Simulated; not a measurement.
# Telling polymorphs of MgAl2S4 apart by Mg-25

Level of theory: DFT, r2SCAN, plane waves and PAW, scalar-relativistic, 500 eV cutoff. Q(Mg-25) = 199.4 mb, I = 5/2. The cells come from the Materials Project (computed, not necessarily observed phases), with the atoms as given. Spin–orbit coupling is left out.

(1) Rank the structures by their largest Mg-25 |C_Q|, smallest first.
A. Fd-3m, 14 atoms in the cell run; Mg site: 4 S at 2.41 Å
B. Pnma, 28 atoms in the cell run; Mg site: 6 S at 2.59–2.64 Å

## Answers

(1) A (0 MHz), B (0.614 MHz).

Timing: of two timed runs behind this, the shorter took 16 s of wall time and the longer 2.1 min, on one thread of Intel Xeon 6975P-C (Granite Rapids) or Intel Xeon Platinum 8488C (Sapphire Rapids). Shared hosts; development build.
